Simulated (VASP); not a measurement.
KH, 2 atoms in the cell. The typed cell holds 2 atoms: a = 4.031 Å, b = 4.031 Å, c = 4.031 Å, α = 60.00°, β = 60.00°, γ = 60.00°.  The cell isn't the ideal one: atoms moved at random, drawn with an rms of 0.05 Å.

| Item | Value |
| --- | --- |
| Program | VASP 6.6.1 |
| Task | single point |
| Functional | PBE |
| Potentials or basis | VASP PAW PBE potentials, release 64 (K_sv, H) |
| Cutoff | 520 eV |
| k mesh | 8 × 8 × 8 |
| Occupations | fermi-dirac, width 0.05 eV |
| Spin | no spin polarisation |
| Further INCAR settings | ALGO = Normal; EDIFF = 1e-07; NBANDS = 12 |

Potentials or basis: VASP PAW PBE potentials, release 64 (K_sv, H).

Run with:

```console
$ cat potpaw_PBE.64/K_sv/POTCAR potpaw_PBE.64/H/POTCAR > POTCAR
$ mpirun -np 1 vasp_std > vasp.out
```

Hardware: 1 thread of Intel(R) Xeon(R) Platinum 8488C (Sapphire Rapids), with other jobs on the host.

Task: Estimate the wall time of this run.

Result: Run time: 110 s on 1 thread of Intel(R) Xeon(R) Platinum 8488C (Sapphire Rapids) (shared host), peak memory 0.27 GiB. Counts: scf iterations 15, k points 260.
